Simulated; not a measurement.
## InAgS2 at several levels of theory

One geometry, relaxed with PBE, and single points on it; plane waves with PAW potentials, scalar-relativistic unless the row names spin-orbit coupling. No spin polarisation. Meshes are on the primitive cell of 4 atoms. Gaps are the least over mesh and band path; pressure is positive in compression. Smearing is Gaussian, 0.01 eV.

```
In Ag S
1.0
     1.91019    1.10285    6.44478
    -1.91019    1.10285    6.44478
     0.00000   -2.20570    6.44478
In Ag S
1 1 2
Direct
  0.00000 0.00000 0.00000
  0.50000 0.50000 0.50000
  0.74495 0.74495 0.74495
  0.25505 0.25505 0.25505
```

```
                       level cutoff (eV) k mesh gap (eV) pressure (GPa) rough cost with bands (core-min)
                         PBE          420  12×12×12      0.11             0.0                                 1
                      r2SCAN          500  12×12×12      0.36            -1.9                               1.4
PBE with spin-orbit coupling          420  12×12×12      0.11             0.0                                 2
                      PBEsol          420  12×12×12      0.06            -4.1                                 1
```